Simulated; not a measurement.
# SiO2: a frozen normal mode

The task, for SiO2: freeze in mode 22 at growing amplitude.

The COD cell was measured well above room temperature, so it is larger than a cold one.

Computed with an electronic-structure code (DFT PBE, scalar-relativistic, plane waves, PAW, unless a step's input says otherwise).

3 further runs of the same task are left out: 3 set aside as unsound or not needed. Runs told in other sessions of the task aren't counted.

### Step 1. The starting structure

It takes space group P6_222 (No. 180, hexagonal). The conventional cell has a = 5.105 Å, b = 5.105 Å, c = 5.585 Å, α = 90.00°, β = 90.00°, γ = 120.00°. Si (site symmetry 222) is surrounded by 4 O at 1.62 Å. O (site symmetry 2) is surrounded by 2 Si at 1.62 Å.

Structure file:

```xyz
9
Lattice="5.1049 0.0000 0.0000 -2.5524 4.4210 0.0000 0.0000 0.0000 5.5847" Properties=species:S:1:pos:R:3 pbc="T T T"
Si    2.5524    0.0000    0.0000
Si    1.2762    2.2105    1.8616
Si   -1.2762    2.2105    3.7231
O     1.5924    0.9194    0.9308
O     0.0000    1.8388    2.7923
O     3.5124    0.9194    4.6539
O     0.9600    3.5016    0.9308
O     2.5524    2.5822    2.7923
O    -0.9600    3.5016    4.6539
```

This cell was relaxed beforehand with the same method: volume 14.00 Å³/atom, gap on the mesh 5.55 eV.

### Step 2. Zero of energy

The reference gives a free energy of -5322.1924 eV, pressure 0.03 GPa, largest force 0.003 eV/Å and gap on the mesh 5.55 eV. It was computed beforehand with the settings of the runs below.

### Step 3. The scan: a frozen normal mode

Mode 22 of the phonon run on this cell, counted from the lowest, is frozen in: each atom moves by x times its row below, so x is the largest displacement.

```
atom      ux      uy      uz
 Si1   0.282   0.230   0.000
 Si2   0.413   0.050   0.000
 Si3   0.503   0.253   0.000
  O4   0.029   0.119   0.072
  O5  -0.779   0.035   0.626
  O6  -0.302  -0.622   0.555
  O7   0.029   0.119  -0.072
  O8  -0.779   0.035  -0.626
  O9  -0.302  -0.622  -0.555
```

### Step 4. x = -0.120 Å

File input.yaml:

```yaml
crystal:
  lattice:
    - [5.1048960585, 0.0, 0.0]
    - [-2.5524480292, 4.4209696703, 0.0]
    - [0.0, 0.0, 5.5846859247]
  atoms:
    - { symbol: Si, position: [0.4902487139, -0.0062500411, 0.0] }
    - { symbol: Si, position: [0.489618108, 0.4986424763, 0.3333333333] }
    - { symbol: Si, position: [-0.0152744094, 0.4931193531, 0.6666666667] }
    - { symbol: O, position: [0.4136316614, 0.204725841, 0.1651298338] }
    - { symbol: O, position: [0.2257988367, 0.4149875751, 0.486539742] }
    - { symbol: O, position: [0.80757378, 0.224856339, 0.8214099082] }
    - { symbol: O, position: [0.5817783707, 0.7887991956, 0.1682034995] }
    - { symbol: O, position: [0.8098721914, 0.5831342844, 0.513460258] }
    - { symbol: O, position: [0.2235004253, 0.8089296936, 0.8452567585] }
basis:
  ecutwfc: 420
kpoints:
  mp_grid: { grid: [6, 6, 4] }
hamiltonian:
  xc: pbe
scf:
  occupations: { method: gaussian, width: 0.05 }
output:
  forces: true
  stress: true
  eigenvalues: true
```

Launch:

```console
$ dft run input.yaml --threads 2 --pin off --max-ram 5120MiB --backend cpu --events-out ev --progress --plain --runs-dir out
```

Output, shortened:

```text
Warning: RAYON_NUM_THREADS=2 ignored (pool sized by the plan → 2); use --threads N
[...]
Pseudopotentials: kind: paw
Pseudopotential: Si, paw, valence charge 4, recommended cutoff 420 eV (normal), Si.paw
Pseudopotential: O, paw, valence charge 6, recommended cutoff 420 eV (normal), O.paw
Functional definition: PBE
[...]
Crystal: 9 atoms, lattice volume = 126.038 Å³
Basis set: ecut = 420 eV, 2485 PW (Γ), exchange–correlation on 72×72×80 points (8 copies of the dense FFT grid, shifted against one another)
Bands: 33, of which v1, the nominal top of the filled ones, is band 24 counted from 1 (23 counted from 0)
Symmetry: 1 space group operations
Space group: P1 (ITA 1), of the structure as read, at distance tolerance 5.0e-5 Å
[...]
E sigma→0 (E₀):  -5319.863008 eV
Fermi energy:    4.356671 eV
[...]
--- Forces (eV/Å), atoms counted from 1 ---
  atom   1  Si     4.35124430     3.56448635     2.09598128
  atom   2  Si     6.52100082     1.06130662    -2.71093872
  atom   3  Si     7.67637529     3.63441049     0.61467027
  atom   4  O      0.23627237     0.93435631     0.54838062
  atom   5  O     -6.92390705    -0.91961680     5.58279875
  atom   6  O     -1.76048872    -5.81147854     4.82232210
  atom   7  O      0.19274540     0.90204100    -0.55761933
  atom   8  O     -6.87477551     1.55207028    -5.60385753
[...]
--- Stress (GPa, compression-positive) ---
       10.659811       1.936859       3.437437
        1.936862       7.150011      -7.724567
        3.437443      -7.724555      10.284364
  P = ⅓ Tr σ = 9.3647 GPa (93.647 kbar)
--- Band table (eV; the first three rows and the last of 76) ---
[...]
```

Wall time 8.9 s (2 threads of Intel Xeon at 2.60GHz (Ice Lake), shared host); peak memory 0.52 GiB.

### Step 5. A run with other settings

input.yaml, as its differences from that of step 4:

```diff
@@ -23,5 +23,9 @@
   occupations: { method: gaussian, width: 0.05 }
+  max_iter: 100
 output:
   forces: true
+  eigenvalues: true
   stress: true
-  eigenvalues: true
+magnetization:
+  spin_polarized: true
+  initial_magnetization: 1
```

Launch:

```console
$ dft run input.yaml --threads 2 --pin off --max-ram 5120MiB --backend cpu --events-out ev --progress --plain --runs-dir out
```

Output, shortened:

```text
Warning: RAYON_NUM_THREADS=2 ignored (pool sized by the plan → 2); use --threads N
[...]
[... 4 set-up lines as earlier in the session ...]
[...]
Crystal: 9 atoms, lattice volume = 126.038 Å³
Basis set: ecut = 420 eV, 2485 PW (Γ), exchange–correlation on 72×72×80 points (8 copies of the dense FFT grid, shifted against one another)
[...]
WARN: the starting moments were not kept: the SCF closed with an absolute magnetisation of 3.8e-6 μB, where they sum to 1 μB in size (9 sites). That is at most 0.1 of that sum. Measured as dr2_m measures the in/out step, that magnetisation stands 1.6e-12 eV from none, at or under the [...]
  atom   2  Si     6.52101922     1.06127895    -2.71094154
  atom   3  Si     7.67641773     3.63444024     0.61466882
  atom   4  O      0.23627883     0.93435808     0.54838200
  atom   5  O     -6.92389146    -0.91961640     5.58280727
  atom   6  O     -1.76048781    -5.81146234     4.82232172
  atom   7  O      0.19275175     0.90204332    -0.55761905
  atom   8  O     -6.87475819     1.55206091    -5.60385845
[...]
--- Stress (GPa, compression-positive) ---
       10.659839       1.936847       3.437490
        1.936850       7.150082      -7.724668
        3.437496      -7.724657      10.284398
  P = ⅓ Tr σ = 9.3648 GPa (93.648 kbar)
--- Band table (eV; the first three rows and the last of 152) ---
[...]
```

Run time: 31 s. Hardware: 2 threads of Intel Xeon at 2.60GHz (Ice Lake), shared host; peak memory 0.71 GiB.

### Step 6. A look at that input

The program finished normally, with warnings (seeded moment not kept). Its log warns: «the starting moments were not kept: the SCF closed with an absolute magnetisation of 3.8e-6 μB, where they sum to 1 μB in size (9 sites) ...»

In the input, magnetization.spin_polarized is true; magnetization.initial_magnetization is 1. A typed moment is only a start; here the run ends at the energy of the run without it (within 1 meV an atom), so the result stands.

No remedy is needed.

```csv
run,ending,energy change,pressure (GPa),gap (eV),force (eV/Å),cycles,time
step 4,converged,0,9.4,5.50,9.00,7,8.9 s
altered,converged,0.0 meV/atom,9.4,5.50,9.00,14,31 s
```

With the changed spin polarisation the energy stays within 0.5 meV/atom: no moment survives, so both runs end on the same non-magnetic state.

### Step 7. x = 0.090 Å

File input.yaml:

```yaml
crystal:
  lattice:
    - [5.1048960585, 0.0, 0.0]
    - [-2.5524480292, 4.4209696703, 0.0]
    - [0.0, 0.0, 5.5846859247]
  atoms:
    - { symbol: Si, position: [0.5073134646, 0.0046875308, 0.0] }
    - { symbol: Si, position: [0.507786419, 0.5010181427, 0.3333333333] }
    - { symbol: Si, position: [0.011455807, 0.5051604852, 0.6666666667] }
    - { symbol: O, position: [0.4176478833, 0.210391434, 0.1678192913] }
    - { symbol: O, position: [0.1945866871, 0.416630948, 0.5100951935] }
    - { symbol: O, position: [0.7803838504, 0.1952935605, 0.8422759022] }
    - { symbol: O, position: [0.5857945926, 0.7944647886, 0.165514042] }
    - { symbol: O, position: [0.7786600418, 0.5847776574, 0.4899048065] }
    - { symbol: O, position: [0.1963104957, 0.7793669151, 0.8243907645] }
basis:
  ecutwfc: 420
kpoints:
  mp_grid: { grid: [6, 6, 4] }
hamiltonian:
  xc: pbe
scf:
  occupations: { method: gaussian, width: 0.05 }
output:
  forces: true
  stress: true
  eigenvalues: true
  write_density: true
  write_potential: true
  elf: true
  volumetric_format: npy
```

Launch:

```console
$ dft run input.yaml --threads 2 --pin off --max-ram 5120MiB --backend cpu --events-out ev --progress --plain --runs-dir out
```

Output, shortened:

```text
Warning: RAYON_NUM_THREADS=2 ignored (pool sized by the plan → 2); use --threads N
[...]
[... 4 set-up lines as earlier in the session ...]
[...]
Crystal: 9 atoms, lattice volume = 126.038 Å³
[...]
  atom   5  O      4.87622404    -0.88955463    -3.95619617
  atom   6  O      2.30856005     3.59631549    -3.42543128
  atom   7  O     -0.17692938    -0.69991650     0.41224226
  atom   8  O      4.89645242     0.44761427     3.94025612
[...]
--- Stress (GPa, compression-positive) ---
        5.963245       1.094188      -2.440400
        1.094188       3.985882       5.479856
       -2.440404       5.479853       5.729786
  P = ⅓ Tr σ = 5.2263 GPa (52.263 kbar)
--- Band table (eV; the first three rows and the last of 76) ---
[...]
```

Wall time 12 s (2 threads of Intel Xeon at 2.60GHz (Ice Lake), shared host); peak memory 0.54 GiB.

Density in a lattice plane of the grid's cell (edges 5.10 and 5.58 Å, at 0.195 of the third edge), which holds O.

Ten even steps from '0' (0.01 e/Å³) to '9' (7.47 e/Å³):
```
0000000000000001222100
0000000000000013576310
0000000000000014899520
0000000000000013687410
0000000000000001233100
0000000000000000011000
0000000000000000000000
0000000000000000000000
0000000000000000000000
0000000000000000000000
0000000000000000000000
0000000000000000000000
0000000000000000000000
0000000011100000000000
0000000234310000000000
0000001378741000000000
0000001489841000000000
0000000246521000000000
0000000012110000000000
0000000000000000000000
```
Columns run along the first of these edges and rows up along the second, over one cell in 22 and 20 even steps from the bottom left corner. Atoms in the plane (fractional): O at (0.42, 0.17), O at (0.78, 0.84).

ELF in the same plane.

Ten even steps from ' ' (0.00) to '@' (0.84):
```
==..      ..::--====--::::==##@@@@@@@@@@@@##
**::            ........--##@@@@%%##%%@@@@%%
**::                  ..++%%@@@@**--++@@@@%%
==..                  ..==##@@@@##++##@@@@%%
..                      --++%%@@@@@@@@@@%%++
      ..                ..--++##%%@@%%##++::
  ..------..              ..::==++**++--..  
--++****++--..                ....::....  ..
**##%%##**==::                          ..--
##%%%%%%**==..                        ..::++
######**==::                          ..::++
++**++--..    ..::--::..                ..--
::::::..    ::==**##**++--..              ..
          ::**%%@@@@@@%%**==..              
        ::**%%@@@@@@@@@@%%**--..            
      ..==%%@@@@##++##@@@@##==..            
      ::**%%@@@@**==**@@@@%%++::            
      ::++%%@@@@@@%%%%@@@@##==::........    
        --**%%@@@@@@@@@@##==::--==++====::..
..      ..--**##%%%%##**--::==##%%@@%%%%**==
```
Columns run along the first of these edges and rows up along the second, over one cell in 22 and 20 even steps from the bottom left corner. Atoms in the plane (fractional): O at (0.42, 0.17), O at (0.78, 0.84).

Both are smooth fields of the valence electrons: close to the nuclei they are not physical.

The highest ELF values outside the cores: 0.86 in the shell around O, 0.7 Å from O; 0.85 on the O–Si line, 0.8 Å from O.

### Step 8. x = -0.060 Å

File input.yaml:

```yaml
crystal:
  lattice:
    - [5.1048960585, 0.0, 0.0]
    - [-2.5524480292, 4.4209696703, 0.0]
    - [0.0, 0.0, 5.5846859247]
  atoms:
    - { symbol: Si, position: [0.4951243569, -0.0031250205, 0.0] }
    - { symbol: Si, position: [0.494809054, 0.4993212382, 0.3333333333] }
    - { symbol: Si, position: [-0.0076372047, 0.4965596765, 0.6666666667] }
    - { symbol: O, position: [0.4147791534, 0.2063445818, 0.1658982502] }
    - { symbol: O, position: [0.2168810797, 0.4154571102, 0.493269871] }
    - { symbol: O, position: [0.7998052286, 0.2164098308, 0.8273716208] }
    - { symbol: O, position: [0.5829258627, 0.7904179365, 0.1674350831] }
    - { symbol: O, position: [0.8009544344, 0.5836038195, 0.506730129] }
    - { symbol: O, position: [0.215731874, 0.8004831855, 0.8392950459] }
basis:
  ecutwfc: 420
kpoints:
  mp_grid: { grid: [6, 6, 4] }
hamiltonian:
  xc: pbe
scf:
  occupations: { method: gaussian, width: 0.05 }
output:
  forces: true
  stress: true
  eigenvalues: true
```

Launch:

```console
$ dft run input.yaml --threads 2 --pin off --max-ram 5120MiB --backend cpu --events-out ev --progress --plain --runs-dir out
```

Output, shortened:

```text
[...]
SCF converged after 7 iterations
Free energy (F): -5321.637081 eV
[...]
E sigma→0 (E₀):  -5321.637081 eV
Fermi energy:    4.401617 eV
[...]
--- Forces (eV/Å), atoms counted from 1 ---
  atom   1  Si     1.97943441     1.61815285     0.50713722
  atom   2  Si     2.91676085     0.38649519    -0.65053102
  atom   3  Si     3.52437405     1.74670792     0.14339159
  atom   4  O      0.11779169     0.46608663     0.27549887
  atom   5  O     -3.12485609    -0.14762114     2.51218534
  atom   6  O     -1.00514863    -2.58355799     2.21650735
  atom   7  O      0.10262972     0.45567593    -0.27801254
  atom   8  O     -3.11811109     0.42714838    -2.52049263
[...]
--- Stress (GPa, compression-positive) ---
        2.649771       0.487701       1.561804
        0.487701       1.770490      -3.505906
        1.561805      -3.505912       2.540887
  P = ⅓ Tr σ = 2.3204 GPa (23.204 kbar)
--- Band table (eV; the first three rows and the last of 76) ---
[...]
```

It took 9 s on 2 threads of Intel Xeon at 2.60GHz (Ice Lake), shared host; peak memory 0.52 GiB.

[end of part 1 of 3]
